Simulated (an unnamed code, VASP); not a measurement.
## Ti2O: VASP beside the unnamed code

The input INCAR:

```
SYSTEM = Ti2O
ALGO = Normal
EDIFF = 1E-6
ENCUT = 520
GGA = PE
ISIF = 2
ISMEAR = 0
ISPIN = 2
LASPH = .TRUE.
LCHARG = .FALSE.
LMAXMIX = 4
LORBIT = 11
LREAL = .FALSE.
LWAVE = .FALSE.
MAGMOM = 1 1 0
NBANDS = 26
NELM = 150
PREC = Accurate
SIGMA = 0.1
```

KPOINTS

```
k-points
0
G
  6 6 4
  0 0 0
```

POSCAR

```
Ti2O
1.0
    2.9540793900      0.0000000000      0.0000000000
   -1.4770396900      2.5583076500      0.0000000000
    0.0000000000      0.0000000000      4.8223385800
Ti O
2 1
Direct
    0.3333333400      0.6666666900      0.7300537800
    0.6666666900      0.3333333400      0.2699462500
    0.0000000000      0.0000000000      0.0000000000
```

Input for the unnamed code:

```yaml
crystal:
  lattice:
    - [2.95407939, 0.0, 0.0]
    - [-1.47703969, 2.55830765, 0.0]
    - [0.0, 0.0, 4.82233858]
  atoms:
    - { symbol: Ti, position: [0.33333334, 0.66666669, 0.73005378], spin: 1.0 }
    - { symbol: Ti, position: [0.66666669, 0.33333334, 0.26994625], spin: 1.0 }
    - { symbol: O, position: [0.0, 0.0, 0.0] }
basis:
  ecutwfc: 420
kpoints:
  mp_grid: { grid: [6, 6, 4] }
hamiltonian:
  xc: pbe
scf:
  occupations: { method: gaussian, width: 0.1 }
  lower_state_search: "off"
output:
  forces: true
  stress: true
  eigenvalues: true
  populations: true
magnetization:
  spin_polarized: true
```

The cell comes from a database or a generator and needn't be the stable form of this composition.

Alike in both runs: task single point; functional PBE; k mesh 6 × 6 × 4; occupations gaussian, width 0.1 eV; collinear spin.

|  | VASP | unnamed code |
| --- | --- | --- |
| version | VASP 6.6.1 | unnamed code |
| potentials or method | VASP PAW PBE potentials, release 64 (Ti_sv, O) | scalar-relativistic, plane waves, PAW |
| plane-wave cutoff (eV) | 520 | 420 |
| valence electrons in the cell | 30 | 30 |

The unnamed code gave:

| Item | Value |
| --- | --- |
| gap on the k mesh at the Fermi level (eV) | none |
| pressure (GPa) | 2.2 |
| largest component of the traceless stress (GPa) | 1.51 |
| rms of the force components (eV/Å) | 0.104 |
| net moment per atom (μB) | 0.00 |

**Question.** Which values does VASP return?

**Answer.** gap on the k mesh at the Fermi level (eV): none; pressure (GPa): 2.5; largest component of the traceless stress (GPa): 1.50; rms of the force components (eV/Å): 0.085; net moment per atom (μB): 0.00.

Atom by atom the forces differ by 0.019 eV/Å (rms over components). A gap of «none» marks a metal or a gap that the smearing closes. The functional is the same, so the differences come from potentials, cutoffs and numerics. The unnamed code warned: «seeded_moment_not_kept».

Caveats: the k mesh is coarse (spacing up to 0.41 Å⁻¹), so the values aren't converged; semilocal functionals often make such compounds metallic where correlation or magnetic order opens a gap, which also shifts bond lengths.

How long it took:

- unnamed code: 4.6 s of wall time on 1 thread of an Arm Neoverse V1, started by `dft run input.yaml --threads 1 --pin off --max-ram 2560MiB --backend cpu --events-out ev --progress --plain --runs-dir out`.

Each run was timed once on a shared host, so it is rough. A time includes anything else that the run computed. The unnamed code was a development build.
